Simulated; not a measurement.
**Cd: the effect of target pressure**

The system is Cd.

```
CELL_PARAMETERS angstrom
2.97887 0.00000 0.00000
-1.48944 2.57978 0.00000
0.00000 0.00000 5.61765
ATOMIC_POSITIONS crystal
Cd 0.66667 0.33333 0.75000
Cd 0.33333 0.66667 0.25000
```

Alike in all runs:

- Program: an electronic-structure code
- Task: relaxation of cell and atoms
- Functional: PBE
- Potentials or basis: built-in PAW
- Cutoff: 420 eV (not typed: the program's choice for these potentials)
- k mesh: 10 × 10 × 5
- Occupations: fermi-dirac, width 0.05 eV
- Spin: no spin polarisation

Each run relaxes the cell or the atoms first.

```csv
target pressure,relaxed volume (Å³/atom)
0 GPa,22.72
2 GPa,21.83
5 GPa,?
10 GPa,19.57
20 GPa,17.90
30 GPa,16.83
```

Task: What does the run with target pressure 5 GPa give?

Result: Relaxed volume 20.79 Å³/atom.

Worked out: In Murnaghan's law V^(-B') rises as a straight line in P. The other rows fit best with B' = 4.6, V0 = 22.72 Å³/atom and B0 = 46 GPa, which gives 20.81 Å³/atom at 5 GPa, against the run's 20.79.

Caveats: the plane-wave basis is chosen anew once the cell has moved, so the energies of steps on either side of that aren't comparable; the volume moved by over 15 % (some runs).

Time and hardware: 6 timed runs behind this (PBE cell relaxation; inputs of 2 atoms) needed 4.5 to 11 s of wall time each (median 6.1 s), on 2 threads of Arm Neoverse V1. Launch command: `dft run input.yaml --threads 2 --pin off --max-ram 5632MiB --backend cpu --events-out ev --progress --plain --runs-dir out`. The hosts were shared, and the program was a development build.
